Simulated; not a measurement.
## BaO2: band structure with LDA

The system is BaO2.

```
CELL_PARAMETERS angstrom
-1.90080 1.90080 3.38930
1.90080 -1.90080 3.38930
1.90080 1.90080 -3.38930
ATOMIC_POSITIONS crystal
Ba 0.00000 0.00000 0.00000
O 0.60930 0.60930 0.00000
O 0.39070 0.39070 0.00000
```

```
Program                             : unnamed code
Task                                : band structure
Functional                          : LDA
Potentials or basis                 : built-in PAW
Cutoff                              : 420 eV (not typed: the program's choice for these potentials)
k mesh                              : 10 × 10 × 10
Occupations                         : fermi-dirac, width 0.05 eV
Spin                                : no spin polarisation
Path                                : [["G", "X", "Y", "S", "G", "Z", "S1", "N", "P", "Y1", "Z"], ["X", "P"]]
Points for each segment of the path : 14
```

The pressure is -5.2 GPa. The largest force is 0.576 eV/Å and the band gap on the k mesh is 2.05 eV, direct. The band gap along the path is 2.05 eV, direct.

Forces on the atoms (eV/Å):
```
Ba   0.000  0.000  0.000
O    0.000  0.000 -0.576
O    0.000  0.000  0.576
```

Stress tensor (GPa, compression positive):
```
-4.41  0.00  0.00
 0.00 -4.41  0.00
 0.00  0.00 -6.81
```

Levels at the corners of the path, in eV from the valence-band top:
| point | band 8 | band 9 | band 10 | band 11 | band 12 | band 13 | band 14 | band 15 |
| --- | --- | --- | --- | --- | --- | --- | --- | --- |
| Γ | -3.55 | -3.55 | -1.19 | -1.19 | 3.25 | 4.49 | 4.97 | 7.25 |
| X | -3.18 | -3.14 | -2.34 | -0.25 | 4.67 | 6.33 | 6.62 | 7.74 |
| Y | -4.05 | -3.29 | -1.61 | -0.19 | 4.55 | 5.94 | 6.43 | 7.44 |
| S | -4.47 | -4.35 | -0.32 | -0.22 | 4.36 | 4.37 | 5.55 | 7.59 |
| Γ | -3.55 | -3.55 | -1.19 | -1.19 | 3.25 | 4.49 | 4.97 | 7.25 |
| Z | -3.51 | -3.51 | 0.00 | 0.00 | 2.05 | 4.20 | 5.85 | 7.93 |
| S1 | -4.47 | -4.35 | -0.32 | -0.22 | 4.36 | 4.37 | 5.55 | 7.59 |
| N | -4.80 | -4.64 | -0.51 | -0.40 | 3.04 | 4.93 | 5.99 | 7.26 |
| P | -3.25 | -3.25 | -1.23 | -1.23 | 3.41 | 6.42 | 6.42 | 6.64 |
| Y1 | -4.05 | -3.29 | -1.61 | -0.19 | 4.55 | 5.94 | 6.43 | 7.44 |
| Z | -3.51 | -3.51 | 0.00 | 0.00 | 2.05 | 4.20 | 5.85 | 7.93 |
| X | -3.18 | -3.14 | -2.34 | -0.25 | 4.67 | 6.33 | 6.62 | 7.74 |
| P | -3.25 | -3.25 | -1.23 | -1.23 | 3.41 | 6.42 | 6.42 | 6.64 |

It took 3.7 s on 2 threads of Arm Neoverse V2 (shared host), peak memory 0.35 GiB.

Caveat: the pressure holds a Pulay correction of +0.7 GPa for the finite cutoff; spin-orbit coupling is left out, which moves the levels of the heavy elements; the PAW data sets come from PBE, with cores solved anew for the run's functional, which leaves a small shift of forces and pressure. As with any semilocal functional, this LDA gap is likely too small.
